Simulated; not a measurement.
# NiS under changes of volume

One of the cells (13.562 Å³/atom); the others are scaled copies at fixed shape and fractional positions:

```
Ni S
1.0
     3.42500    0.00000    0.00000
    -1.71250    2.96614    0.00000
     0.00000    0.00000    5.34000
Ni S
2 2
Direct
  0.00000 0.00000 0.50000
  0.00000 0.00000 0.00000
  0.66667 0.33333 0.75000
  0.33333 0.66667 0.25000
```

- Program: an electronic-structure code
- Functional: PBE
- Potentials or basis: all-electron LAPW, scalar-relativistic
- Cutoff: 267 eV (chosen from the basis error)
- Basis error allowed: 0.001 eV/atom
- k mesh: 9 × 9 × 5
- Occupations: fermi-dirac, width 0.05 eV
- Spin: collinear spin, ferromagnetic start
- Starting moments: [1.0, 1.0, 0.0, 0.0] μB

```csv
volume (Å³/atom),energy over the lowest point (meV/atom),pressure (GPa)
12.749,14.15,7.6
13.020,4.35,4.1
13.291,0.00,1.1
13.562,0.52,-1.6
13.834,5.39,-4.1
14.105,?,?
14.376,26.32,-8.1
```

Problem. What does the run at 14.105 Å³/atom give?

Solution. Energy over the lowest point 14.13 meV/atom; pressure -6.2 GPa.

Worked out: A Birch-Murnaghan fit of order 3 (a polynomial in V^(-2/3)) to the other rows has its minimum at 13.40 Å³/atom with B0 = V·E''(V) = 136 GPa and B' = 4.6 at fixed shape and positions, which overstates the stiffness. It gives 14.13 meV/atom at 14.105 Å³/atom, against the run's 14.13, and -dE/dV = -6.2 GPa, against -6.2.

Energies are extrapolated to zero smearing.

Caveats: the starting moments weren't kept.

Cost: 7 timed runs behind this (PBE single point; inputs of 4 atoms) took 29 to 37 s of wall time each (median 33 s), on 4 threads of Intel Xeon at 2.5 GHz (Skylake/Cascade Lake). Launch command: `dft run input.yaml --threads 4 --pin off --max-ram 12288MiB --backend cpu --events-out ev --progress --plain --runs-dir out`. The hosts were shared, so the times are rough. The program was a development build.
